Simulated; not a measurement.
Input and command of a calculation (plane waves; scalar-relativistic PAW potentials unless the input names others):

```yaml
crystal:
  lattice:
    - [3.1799996605, 0.0, 0.0]
    - [-1.5899998303, 2.75396049, 0.0]
    - [0.0, 0.0, 5.166]
  atoms:
    - { symbol: Ga, position: [0.3333333333, 0.6666666667, -0.0464576074] }
    - { symbol: Ga, position: [0.6666666667, 0.3333333333, 0.5] }
    - { symbol: "N", position: [0.3333333333, 0.6666666667, 0.375] }
    - { symbol: "N", position: [0.6666666667, 0.3333333333, 0.875] }
basis:
  ecutwfc: "520 ev"
kpoints:
  mp_grid: { grid: [12, 12, 6] }
hamiltonian:
  xc: pbe
scf:
  occupations: { method: gaussian, width: 0.05 }
  max_iter: 75
output:
  forces: true
  eigenvalues: true
  stress: true
```

```bash
dft run input.yaml --threads 2 --pin off --max-ram 5120MiB --backend cpu --events-out ev --progress --plain --runs-dir out
```

Task: What will the program do with this input?

Result: The program refuses it, because of a cutoff in the wrong unit (basis.ecutwfc: 420 → "520 ev"). With the sound run's settings it is accepted.

Abridged log:
```
Error: YAML parse error: error: line 12 column 12: unknown unit factor `ev` — a unit is read by its exact case: `eV` is a unit here, `ev` is not
  --> <input>:12:12
   |
10 |     - { symbol: "N", position: [0.6666666667, 0.3333333333, 0.875] }
11 | basis:
12 |   ecutwfc: "520 ev"
   |            ^ unknown unit factor `ev` — a unit is read by its exact case: `eV` is a unit here, `ev` is not
13 | kpoints:
14 |   mp_grid: { grid: [12, 12, 6] }
   |
```